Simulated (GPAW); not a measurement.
TiSi in GPAW: convergence with density grid spacing (A)

Crystal: TiSi.

```
Ti Si
1.0
     3.79895    0.00000    0.00000
     0.00000    1.80670    2.13948
     0.00000   -1.80670    2.13948
Ti Si
1 1
Direct
  0.00000 0.04484 0.04484
  0.50000 0.55666 0.55666
```

The cell comes from a database or a generator and needn't be the stable form of this composition.

* Program: GPAW 26.7.0
* Task: convergence study
* Functional: LDA
* Potentials or basis: the program's PAW data sets (release 1.2.1) made for this functional
* Cutoff: 600 eV
* Basis: pw
* Grid spacing: 0.24 Å
* k mesh: 5 × 7 × 7
* Occupations: fermi-dirac, width 0.05 eV
* Spin: no spin polarisation

These are the settings of the first run; the series varies density grid spacing (A), with any setting tied to it.

Hardware: 1 thread of Arm Neoverse V2, with other jobs on the host.

```
density grid spacing (A)  energy less the tightest run, at zero smearing (meV/atom)  pressure (GPa)  SCF cycles  CPU time (s)  peak memory (GiB)
                    0.24                                                       1.66           -8.21          10             8               0.15
                     0.2                                                       0.00           -7.98          10           9.3               0.15
                    0.17                                                       0.00           -7.98          10            14               0.15
                    0.15                                                       0.00           -7.98          10            15               0.16
                    0.13                                                       0.00           -7.98          10            24               0.17
                    0.11                                                       0.00           -7.98          10            34               0.19
                    0.09                                                       0.00           -7.98          10            53               0.24
```

Against the tightest run, the energy stays within 1 meV/atom from 0.2 on; the pressure stays within 0.1 GPa from 0.2 on. The tightest run that finished is the yardstick and may itself not be fully converged.
